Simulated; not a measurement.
A point defect in BaS

Level of theory: DFT PBE, scalar-relativistic, plane waves, PAW. Run with 420 eV cutoff, 2×2×2 k-mesh, shifted by half a step, Gaussian smearing of 0.01 eV, collinear spin in charge +1, -1 alone.

Host crystal, relaxed:

```yaml
crystal:
  lattice:
    - [0.00000, 3.21426, 3.21426]
    - [3.21426, 0.00000, 3.21426]
    - [3.21426, 3.21426, 0.00000]
  atoms:
    - { symbol: Ba, position: [0.00000, 0.00000, 0.00000] }
    - { symbol: S, position: [0.50000, 0.50000, 0.50000] }
```

Supercell of 32 atoms, rows in host cell vectors: 3 -1 -1; -1 3 -1; -1 -1 3. Atoms relax at the host's cell, keeping the symmetry that the supercell leaves at the site. The cell is small, so energies carry finite-size errors of tenths of an eV. The host's Kohn–Sham gap is 2.23 eV. Atoms are taken from and returned to the elements' standard states. Charged cells are corrected for image charges with the computed static dielectric tensor (mean 15.3) and aligned with the host's potential at far atoms (alignment terms reach 0.17 eV; the program doubts the alignment in some charges, where it is up to 0.17 eV). No band-filling term is added, and the Fermi level counts from the host's valence band top.

Spin-orbit coupling is left out, which matters for the bands and energies of heavy elements. Starting moments were lost in some runs.

The defect is a foreign atom on a S site at (0.500, 0.500, 0.500) of the host cell.

| charge | E_f at the valence band top (eV) | over the neutral state (eV) | moment (μB) | largest move (Å) | atoms near the site |
| --- | --- | --- | --- | --- | --- |
| +1 | 0.14 | 0.09 | 1.00 | 0.18 | 6 Ba at 3.03 Å |
| 0 | 0.05 | 0.00 | 0.00 | 0.17 | 6 Ba at 3.04 Å |
| -1 | 2.55 | 2.50 | 0.50 | 0.17 | 6 Ba at 3.04 Å |

Among the charges computed the stable one is 0 at the valence band top and stays so across the gap. In charge +1, -1 the extra carrier would gain by moving to a band edge of the host, so it isn't bound in the gap. In charge +1, -1 the cell has partly filled bands: a level of the defect may be part filled, the carrier may sit in the host's bands, or levels may cross between the k points, so transitions that involve it are doubtful. Fractional moments come from partly filled bands of the small cell.

**Question.** Which element is it? Judge by the nearest distance in charge 0 and covalent radii.
A. Ba
B. Zr
C. Rh
D. I
E. O

**Answer.** E. The nearest neighbour is Ba at 3.04 Å, and the summed covalent radii with Ba are 4.30 Å for Ba, 3.54 Å for I, 2.81 Å for O, 3.57 Å for Rh, 3.90 Å for Zr, so O fits best. Bonds can miss such sums by a tenth of an ångström or more.

Run times: 7 of the runs behind this took 3.5 to 66 s of wall time each (median 39 s), on 1 to 10 threads of various Arm Neoverse and Intel Xeon processors (where recorded). Of these: PBE single point, 7.5 s on 4 threads; PBE relaxation (3 runs), 42 to 66 s each on 4 threads. Launch command of the longest: `dft run input.yaml --threads 4 --pin off --max-ram 6144MiB --backend cpu --events-out ev --progress --plain --runs-dir out`. The times give a sense of scale, and aren't a controlled comparison. Some machines were shared, and the program was a development build.
